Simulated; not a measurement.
Crystal: MgCd.

```
CELL_PARAMETERS angstrom
0.00000 2.96791 2.96791
2.96791 0.00000 2.96791
2.96791 2.96791 0.00000
ATOMIC_POSITIONS crystal
Cd 0.00000 0.00000 0.00000
Mg 0.50000 0.50000 0.50000
```

The cell comes from a database or a generator and needn't be the stable form of this composition.

Base run:

| Property | Result |
| --- | --- |
| Program | unnamed code |
| Functional | LDA |
| Potentials or basis | built-in PAW |
| Cutoff | 420 eV (not typed: the program's choice for these potentials) |
| k mesh | 8 × 8 × 8 |
| Occupations | gaussian, width 0.1 eV |
| Spin | no spin polarisation |

Its results: band gap on the k mesh none (metal or under the smearing width); pressure -3.4 GPa.

Question: The run is repeated on the same cell with these changes: functional from LDA to RPBE. What comes out?

Answer: Band gap on the k mesh none (metal or under the smearing width); pressure 1.1 GPa.

RPBE binds less tightly than LDA, so the same cell stands under more pressure.

Caveats: the PAW data sets come from PBE, with cores solved anew for the run's functional, which leaves a small shift of forces and pressure.

Wall-clock times with 2 atoms in the input: LDA single point, 0.76 s; RPBE single point, 1 s. They ran on 2 threads of Arm Neoverse V2. This isn't a like-for-like benchmark. The hosts were shared with other jobs. The program was a development build.
